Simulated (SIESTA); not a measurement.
The system is SiO2.

```
CELL_PARAMETERS angstrom
8.27706 0.00000 0.00000
0.00000 4.40434 2.48102
0.00000 -4.40434 2.48102
ATOMIC_POSITIONS crystal
Si 0.06267 0.65976 0.33133
Si 0.56267 0.33133 0.65976
Si 0.43733 0.65976 0.33133
Si 0.93733 0.33133 0.65976
O 0.95668 0.96807 0.53467
O 0.50000 0.39658 0.39658
O 0.04332 0.53467 0.96807
O 0.75000 0.42639 0.73877
O 0.45668 0.53467 0.96807
O 0.25000 0.73877 0.42639
O 0.54332 0.96807 0.53467
O 0.00000 0.39658 0.39658
```

The cell comes from a database or a generator and needn't be the stable form of this composition.

Base run:

| Property | Result |
| --- | --- |
| Program | SIESTA 5.4.2 |
| Functional | PBEsol |
| Potentials or basis | PseudoDojo 0.4 standard (PBEsol files) |
| Basis | DZP (energy shift 0.003 Ry) |
| Grid cutoff | 800 Ry |
| Energy shift | 0.003 Ry |
| k mesh | 4 × 6 × 6 |
| Occupations | fermi-dirac, width 0.05 eV |
| Spin | no spin polarisation |

Its results: band gap on the k mesh 6.51 eV, direct; pressure 4.5 GPa; largest force 0.518 eV/Å.

The run is repeated on the same cell with these changes: functional from PBEsol to LDA; potentials or basis from PseudoDojo 0.4 standard (PBEsol files) to PseudoDojo 0.4 standard (LDA files). What comes out?

Band gap on the k mesh 6.43 eV, indirect (least direct gap 6.45 eV); pressure 0.1 GPa; largest force 0.238 eV/Å.

Caveats: the basis of atomic orbitals isn't converged, which shifts pressures, moduli and gaps.

A k mesh can miss the band edges.

Wall times with 12 atoms in the input: PBEsol single point, 1.9 min; LDA single point, 2 min. They ran on one thread of Intel Xeon 6975P-C (Granite Rapids). Launch command: `siesta < SiO2.fdf > SiO2.out 2>&1`. The times give a sense of scale, and aren't a controlled comparison. The hosts were shared with other jobs.
